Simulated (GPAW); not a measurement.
A run of GPAW 26.7.0:

The input run.py:

```python
from ase import Atoms
from ase.dft.bandgap import bandgap
from ase.io import write
from ase.units import Bohr, GPa
from gpaw import GPAW, PW
from gpaw.elf import elf_from_dft_calculation

atoms = Atoms(['Pt', 'Pt', 'Pt', 'Fe'],
              cell=[[3.864, 0.0, 0.0],
                    [0.0, 3.864, 0.0],
                    [0.0, 0.0, 3.864]],
              scaled_positions=[[0.5, 0.5, 0.0],
                                [0.5, 0.0, 0.5],
                                [0.0, 0.5, 0.5],
                                [0.0, 0.0, 0.0]],
              pbc=True)
atoms.set_initial_magnetic_moments([0.0, 0.0, 0.0, 3.0])

calc = GPAW(mode=PW(600),
            xc='PBE',
            kpts={'size': (7, 7, 7), 'gamma': True},
            occupations={'name': 'methfessel-paxton', 'order': 0, 'width': 0.012},
            nbands=49,
            convergence={'density': 1e-05, 'energy': 1e-05},
            maxiter=150,
            txt='gpaw.txt')
atoms.calc = calc
energy = atoms.get_potential_energy()
forces = atoms.get_forces()
stress = atoms.get_stress()
calc.write('gs.gpw')
write('result.traj', atoms)
print(f'Energy: {energy:.6f} eV')
print('Forces (eV/A):')
print(forces.round(4))
print('Stress (GPa):', (stress / GPa).round(3))
print('Moments:', calc.get_magnetic_moments().round(3))
print('Fermi level:', round(calc.get_fermi_level(), 4), 'eV')
print(f'Gap: {bandgap(calc)[0]:.4f} eV, direct: {bandgap(calc, direct=True)[0]:.4f} eV')

# fields on the real-space grid
write('density.cube', atoms, data=calc.get_pseudo_density() * Bohr**3)
write('potential.cube', atoms, data=calc.get_electrostatic_potential())
write('spin.cube', atoms, data=(calc.get_pseudo_density(spin=0) - calc.get_pseudo_density(spin=1)) * Bohr**3)
write('elf.cube', atoms, data=elf_from_dft_calculation(calc).data)
```

Potentials or basis: GPAW PAW data sets (gpaw-data 1.2.1), pw.

Run with:

```sh
$ OMP_NUM_THREADS=1 python run.py
```

Hardware: 1 thread of Arm Neoverse V2, on a shared host.

How long does it take, and how much memory?

Run time: 2.1 min on 1 thread of Arm Neoverse V2, with other jobs on the host, peak memory 0.24 GiB. Counts: scf iterations 20, plane waves 1945, bands 49, k points 20.
